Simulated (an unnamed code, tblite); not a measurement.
## A script for InS (GFN2-xTB)

These are simulated results from tblite 0.8.0, not measurements. The cell began as a database structure and was relaxed with r2SCAN in plane waves (unnamed code). All runs are without spin polarisation.

The symmetry is Pnnm (No. 58, orthorhombic); a = 4.696 Å, b = 10.673 Å, c = 3.964 Å in the conventional setting, 24.83 Å³ an atom. In is surrounded by 3 S at 2.53–2.56 Å and 1 In at 2.80 Å; S is surrounded by 3 In at 2.53–2.56 Å.

tblite solves periodic systems at the zone centre alone, so the script builds a cluster of 2×1×3 conventional cells (48 atoms), which folds in a coarse mesh of k points.

The script, run.py:

```python
import json
from ase import Atoms
from ase.build import make_supercell
from ase.units import Bohr, GPa, Hartree
from tblite.interface import Calculator

atoms = Atoms(['In', 'In', 'In', 'In', 'S', 'S', 'S', 'S'],
              cell=[[3.96339493, 0.0, -0.07323048], [0.0, 10.67269637, 0.0], [-3.87662851, 0.0, 4.76833592]],
              scaled_positions=[[0.123849692, 0.119308365, 0.123848141], [0.123849692, 0.380691635, 0.623848141], [0.876150308, 0.880691635, 0.876151859], [0.876150308, 0.619308365, 0.376151859], [0.041520377, 0.6555517, 1.041520494], [0.958479623, 0.1555517, 0.458479506], [0.958479623, 0.3444483, -0.041520494], [0.041520377, 0.8444483, 0.541520494]],
              pbc=True)
cluster = make_supercell(atoms, [[2, 0, 2], [0, 1, 0], [-3, 0, 0]])
calc = Calculator('GFN2-xTB', cluster.numbers, cluster.positions / Bohr, lattice=cluster.cell[:] / Bohr, periodic=cluster.pbc)
calc.set('temperature', 0.02 / Hartree)
calc.set('max-iter', 150)
res = calc.singlepoint()
levels = res.get('orbital-energies') * Hartree
nv = round(res.get('orbital-occupations').sum() / 2)
cells = len(cluster) // len(atoms)
out = {'energy_per_cell': res.get('energy') * Hartree / cells, 'homo': levels[nv - 1], 'lumo': levels[nv],
       'stress': (-res.get('virial') * Hartree / cluster.get_volume() / GPa).tolist(), 'charges': res.get('charges')[:len(atoms)].tolist(), 'electrons': 2 * nv / cells}
json.dump(out, open('results.json', 'w'))
for key, value in out.items():
    print(key, value)
```

Command: `python run.py`.

Output:

```
------------------------------------------------------------
  cycle        total energy    energy error   density error
------------------------------------------------------------
      1     -108.3352659623  -1.0857869E+02   7.2478407E-01
      2     -109.8061609478  -1.4708950E+00   5.7638726E-01
      3     -109.8990059339  -9.2844986E-02   3.7566155E-01
      4     -109.9171683851  -1.8162451E-02   5.1109053E-02
      5     -109.9204202838  -3.2518986E-03   2.4101902E-02
      6     -109.9206303467  -2.1006294E-04   1.3954045E-02
      7     -109.9207696672  -1.3932048E-04   5.4241736E-03
      8     -109.9206954228   7.4244374E-05   5.5040730E-03
      9     -109.9207948254  -9.9402594E-05   3.2720168E-03
     10     -109.9208061508  -1.1325434E-05   1.6755366E-03
     11     -109.9208035466   2.6042811E-06   1.1353408E-03
     12     -109.9208072571  -3.7105480E-06   1.5889738E-04
     13     -109.9208074738  -2.1665839E-07   8.3600169E-05
     14     -109.9208074724   1.3837820E-09   7.2881040E-05
     15     -109.9208074810  -8.6551637E-09   3.1257263E-05
     16     -109.9208074831  -2.0962858E-09   2.6551567E-05
     17     -109.9208074834  -2.2154723E-10   2.5337340E-05
     18     -109.9208074838  -4.2584247E-10   2.3547163E-05
     19     -109.9208074839  -7.3683282E-11   2.3010016E-05
     20     -109.9208074840  -1.0827250E-10   2.1115249E-05
     21     -109.9208074844  -4.0445514E-10   1.8458825E-05
------------------------------------------------------------

energy_per_cell -498.516254094573
homo -10.578605260159895
lumo -9.630431667124649
stress [[0.29881828095559027, 5.027100416378845e-06, 0.00312601363831547], [5.027100416380776e-06, 1.4246754739495922, 6.755174067611513e-05], [0.003126013638315388, 6.755174067630268e-05, 0.4697728798333774]]
charges [0.2860711208064587, 0.2860710328618922, 0.2860681099448099, 0.2860567926567594, -0.28608197523697954, -0.28606275110118984, -0.2860881271605358, -0.2860547427938001]
electrons 36.0
```

The cycle table is in hartree for the whole cluster, and the lines after it are in eV (the energy for one cell). The printed stress is in GPa and positive in compression, and the pressure is its mean diagonal.

GFN2-xTB gives a gap of 0.95 eV. On the same cell, plane-wave PBE (unnamed code, 8×4×8 k points and the special points) gives a gap of 1.41 eV and r2SCAN a gap of 1.78 eV; on shared hosts these took about 41 and 92 core-seconds on the 8-atom cell. Semilocal gaps usually lie below measured ones. xTB was fitted to molecules, so gaps, charges and pressures of solids can be far off, and the gap also depends on the size of the cluster.

The same script was run on cells scaled at fixed shape and fractional coordinates:

```tsv
volume (Å³/atom)	energy (meV/atom)	pressure (GPa, positive in compression)	gap (eV)
21.85	91.8	10.32	1.48
23.34	24.0	4.72	1.17
24.83	0.0	0.73	0.95
26.32	6.1	-1.89	0.79
27.81	32.3	-3.63	0.67
```

A Birch-Murnaghan fit puts the minimum at 25.21 Å³/atom, 1.5 % above the given cell, with a bulk modulus of 48.8 GPa at fixed shape.

xTB was fitted mostly to molecules, and a small cluster samples few k points, so gaps, pressures and kinks along a curve can be far from a solid's.

The runs are scalar-relativistic, without spin-orbit coupling.
